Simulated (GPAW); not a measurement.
Ru:

```
Ru
1.0
     2.70580    0.00000    0.00000
    -1.35290    2.34329    0.00000
     0.00000    0.00000    4.28190
Ru
2
Cartesian
  1.3529 0.7811 3.2114
  0.0000 1.5622 1.0705
```

* Program: GPAW 26.7.0
* Task: relaxation of cell and atoms
* Functional: LDA
* Potentials or basis: the program's PAW data sets (release 1.2.1) made for this functional
* Cutoff: 600 eV
* Basis: pw
* k mesh: 11 × 11 × 6
* Occupations: fermi-dirac, width 0.05 eV
* Spin: no spin polarisation

At the start: pressure -13.8 GPa; volume 13.57 Å³/atom.

Q: Where does the relaxation end?

A: Over 4 steps the energy falls by 23.9 meV/atom and the volume is 13.02 Å³/atom (-4.1 %); space group P6_3/mmc (No. 194, to 0.05 Å).

The path:
```
step  energy change (eV)  largest force (eV/Å)  pressure (GPa)  volume (Å³)
   1              0.0000                0.0000          -13.77        27.15
   2             -0.0402                0.0000           -5.88        26.48
   3             -0.0476                0.0000            0.36        26.01
   4             -0.0477                0.0000           -0.01        26.04
```

Final structure:
```
Ru
1.0
     2.66892    0.00000    0.00000
    -1.33446    2.31135    0.00000
     0.00000    0.00000    4.22087
Ru
2
Direct
  0.66667 0.33333 0.75000
  0.33333 0.66667 0.25000
```

Caveat: the real-space grid changes only in steps as the cell moves.

Run time: the LDA cell relaxation behind this (2 atoms in its input) took 2 min of wall time on one thread of Arm Neoverse V1. The host was shared, so the time is rough.
